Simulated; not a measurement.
A 6-atom cell of ZrNBr started from a crystallographic database was relaxed with 3 functionals in a PAW code, cell and atoms free, the symmetry of the start kept (meshes: PBE-D3(BJ) 6×6×4, r2SCAN+rVV10 6×6×4, PBE-D4 6×6×4). Spin-unpolarised throughout; all numbers are computed.

The PBE-D3(BJ) result:
Space group Pmmn:1 (No. 59). a = 3.603 Å, b = 4.107 Å, c = 8.680 Å, α = 90.00°, β = 90.00°, γ = 90.00°

| atom | site | symmetry | x | y | z |
| --- | --- | --- | --- | --- | --- |
| Zr | 2b | mm2 | 0.0000 | 0.5000 | 0.1017 |
| Br | 2a | mm2 | 0.5000 | 0.5000 | 0.3421 |
| N | 2a | mm2 | 0.5000 | 0.5000 | 0.9671 |

Space group Pmmn (No. 59), orthorhombic; conventional cell a = 3.603 Å, b = 4.107 Å, c = 8.680 Å, 21.40 Å³ an atom. Around Zr lie 4 N at 2.14–2.15 Å and 2 Br at 2.76 Å; around Br lie 2 Zr at 2.76 Å; around N lie 4 Zr at 2.14–2.15 Å.

Q: How does the cell change with r2SCAN+rVV10?

A: a = 3.612 Å, b = 4.103 Å, c = 8.698 Å; the volume differs by +0.4 % from PBE-D3(BJ)'s. Zr is surrounded by 4 N at 2.14–2.15 Å and 2 Br at 2.76 Å; Br is surrounded by 2 Zr at 2.76 Å; N is surrounded by 4 Zr at 2.14–2.15 Å.

Q: How does the cell change with PBE-D4?

A: a = 3.606 Å, b = 4.108 Å, c = 8.789 Å; the volume differs by +1.4 % from PBE-D3(BJ)'s. Zr is surrounded by 4 N at 2.14–2.15 Å and 2 Br at 2.76 Å; Br is surrounded by 2 Zr at 2.76 Å; N is surrounded by 4 Zr at 2.14–2.15 Å.

Wall-clock times with 6 atoms in the input: PBE band structure, 9.2 s; PBE-D4 relaxation, 23 s; PBE-D3(BJ) relaxation, 27 s; r2SCAN+rVV10 relaxation, 63 s. They ran on 2 threads of AMD EPYC 7R13 (Zen 3). The times give a sense of scale, and aren't a controlled comparison. The hosts were shared with other jobs. The program was a development build.
